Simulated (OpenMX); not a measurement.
The system is TlCl.

```xyz
2
Lattice="0.0000 3.2196 3.2196 3.2196 0.0000 3.2196 3.2196 3.2196 0.0000" Properties=species:S:1:pos:R:3 pbc="T T T"
Tl    0.0000    0.0000    0.0000
Cl    3.2196    3.2196    3.2196
```

The cell comes from a database or a generator and needn't be the stable form of this composition.

* Program: OpenMX 3.8.5
* Task: single point
* Functional: PBE
* Potentials or basis: OpenMX 2013 PBE set, Tl8.0-s3p2d2f1, Cl7.0-s2p2d1f1, grid cutoff 500 Ry
* k mesh: 7 × 7 × 7
* Occupations: fermi-dirac, width 0.05 eV
* Spin: no spin polarisation

On this cell: pressure 1.3 GPa; largest force zero by symmetry; band gap on the k mesh 2.73 eV, direct.

The same run follows on a disturbed copy (atoms moved at random, drawn with an rms of 0.05 Å):

```
Tl Cl
1.0
     0.00000    3.21955    3.21955
     3.21955    0.00000    3.21955
     3.21955    3.21955    0.00000
Tl Cl
1 1
Cartesian
  -0.0150 -0.0442 0.0206
  3.2113 3.2214 3.2508
```

Question: What changes?

Answer: The energy moves by +0.5 meV/atom; pressure 1.3 GPa; largest force 0.040 eV/Å; band gap on the k mesh 2.73 eV, direct.

Forces on the atoms (eV/Å):
```
Tl   0.005  0.039  0.010
Cl  -0.005 -0.037 -0.008
```

Caveats: spin-orbit coupling is left out, which as a rule narrows the gap of such compounds by several tenths of an eV; an odd mesh through Γ misses points on the zone boundary, where band edges often lie; the basis of atomic orbitals isn't converged, which shifts pressures, moduli and gaps.

Run times: of two timed runs behind this (PBE single point; inputs of 2 atoms), the shorter needed 2.6 min of wall time and the longer 4.1 min, on one thread of Intel Xeon Platinum 8488C (Sapphire Rapids). Launch command: `openmx TlCl.dat -nt 1 > TlCl.std`. The hosts were shared, so the times are rough.
